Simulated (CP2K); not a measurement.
# NbTe2 under changes of volume

One of the cells (28.563 Å³/atom); the others are scaled copies at fixed shape and fractional positions:

```
CELL_PARAMETERS angstrom
3.72046 0.00000 0.00000
-1.86023 3.22202 0.00000
0.00000 0.00000 7.14827
ATOMIC_POSITIONS crystal
Te 0.33333 0.66667 0.25437
Te 0.66667 0.33333 0.74563
Nb 0.00000 0.00000 0.00000
```

Measurements of this composition are mostly on another form, of space group No. 12.

| Item | Value |
| --- | --- |
| Program | CP2K 2026.2 |
| Functional | PBE |
| Potentials or basis | POTENTIAL_UZH Te GTH-PBE-q6, Nb GTH-PBE-q13; TZVP-MOLOPT-PBE-GTH basis |
| Density cutoff | 6123 eV |
| k mesh | 8 × 8 × 4 |
| Occupations | fermi-dirac, width 0.05 eV |
| Spin | no spin polarisation |

```csv
volume (Å³/atom),energy over the lowest point (meV/atom),pressure (GPa),largest force (eV/Å)
26.849,38.52,6.5,1.068
27.421,19.11,4.5,0.780
27.992,6.69,2.6,0.512
28.563,?,?,?
29.134,0.00,-0.5,0.033
29.706,4.54,-1.9,0.182
30.277,13.62,-3.1,0.381
```

What does the run at 28.563 Å³/atom give?

Energy over the lowest point 0.53 meV/atom; pressure 1.0 GPa; largest force 0.264 eV/Å.

Worked out: A Birch-Murnaghan fit of order 3 (a polynomial in V^(-2/3)) to the other rows has its minimum at 28.90 Å³/atom with B0 = V·E''(V) = 75 GPa and B' = 4.4 at fixed shape and positions, which overstates the stiffness. It gives 0.54 meV/atom at 28.563 Å³/atom, against the run's 0.53, and -dE/dV = 0.9 GPa, against 1.0.

Energies are extrapolated to zero smearing.

Caveats: with these potentials and basis sets, volumes of gold and of layered tellurides can stand 1.5 % and more from those of plane-wave programs; this functional lacks dispersion, which binds the layers, so the pressure and a relaxed spacing across them are unreliable; the basis of atomic orbitals isn't converged, which shifts pressures, moduli and gaps; forces of over 1 eV/Å show positions far from the minimum, so gaps and moduli don't describe the material at rest (some runs).

Timing: 7 timed runs behind this (PBE single point; inputs of 3 atoms) took 22 to 30 s of wall time each (median 23 s), on one thread of Arm Neoverse V1. Launch command: `OMP_NUM_THREADS=1 cp2k.psmp -i nbte2_eos.inp -o nbte2_eos.out`. The hosts were shared with other jobs.
